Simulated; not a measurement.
**Band structure of ThSb**

```yaml
crystal:
  lattice:
    - [0.00000, 3.15900, 3.15900]
    - [3.15900, 0.00000, 3.15900]
    - [3.15900, 3.15900, 0.00000]
  atoms:
    - { symbol: Th, position: [0.00000, 0.00000, 0.00000] }
    - { symbol: Sb, position: [0.50000, 0.50000, 0.50000] }
```

Atoms are numbered in the order listed.

The cell is COD entry 9008745, as deposited and not checked against the literature; nothing was relaxed.

No spin–orbit coupling, which matters for the heavy atoms here.

Theory: DFT, r2SCAN, all-electron LAPW, scalar-relativistic.

Sampling and basis: a Γ-centred 10×10×10 k mesh, Fermi–Dirac smearing of 0.05 eV, basis error target 0.5 meV/atom, no spin polarisation.

Points in fractions of the reciprocal vectors of this cell: Γ (0, 0, 0), X (0.5, 0, 0.5), U (0.625, 0.25, 0.625), K (0.375, 0.375, 0.75), L (0.5, 0.5, 0.5), W (0.5, 0.25, 0.75). The path joins them by straight lines in the order Γ–X–U–K–Γ–L–W–X; legs that retrace an earlier one aren't tabulated. Energies are in eV from the Fermi level.

Is there a gap?

none: with an odd electron count and no spin polarisation the bands can't all be full, a metal in this set-up (spin order or a larger cell could open a gap).

List the levels between -20 and 0.5 eV at the symmetry points.


Γ: -18.92 (×3), -11.10, -1.47 (×3), -0.03 (×3)
X: -19.30, -19.07 (×2), -10.32, -2.71, -1.85, -1.73 (×2)
U: -19.23, -19.19, -19.01, -9.89, -3.59, -2.80, -2.62, -0.46
K: -19.23, -19.19, -19.01, -9.89, -3.59, -2.80, -2.62, -0.46
L: -19.44, -18.92 (×2), -9.07, -5.34, -3.44 (×2)
W: -19.19 (×2), -19.09, -9.85, -3.67, -2.77 (×2)

Run time: the run behind this (2 atoms in its input) took 34 s (wall time) on one thread (processor not recorded). The program was a development build.
